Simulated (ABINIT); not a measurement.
The system is Li2S.

```
CELL_PARAMETERS angstrom
0.00000 2.84450 2.84450
2.84450 0.00000 2.84450
2.84450 2.84450 0.00000
ATOMIC_POSITIONS crystal
S 0.00000 0.00000 0.00000
Li 0.75000 0.75000 0.75000
Li 0.25000 0.25000 0.25000
```

Program: ABINIT 10.8.3 (patched build). Alike in all runs: task band structure; no spin polarisation; cell as given; k mesh 8 × 8 × 8; smearing fermi-dirac 0.05 eV.

Task: Order these runs on this cell by their pressure, lowest first.
A. level PBEsol; potentials or basis PseudoDojo NC SR PBEsol v0.4 stringent; cutoff (eV) 1306
B. level LDA; potentials or basis JTH PAW LDA v2.0; cutoff (eV) 544; fine-grid cutoff 1088.46 eV
C. level RPBE; potentials or basis JTH PAW PBE v2.0; cutoff (eV) 544; fine-grid cutoff 1088.46 eV

Result: B (-2.9 GPa), A (-0.8 GPa), C (1.7 GPa).

Caveats: the PAW data sets were made with another functional, which shifts forces and pressure a little (some runs).

Cost: 3 timed runs behind this (inputs of 3 atoms) took 45 s to 2.2 min of wall time each, on one thread of Arm Neoverse V1 or Arm Neoverse V2. The hosts were shared with other jobs.
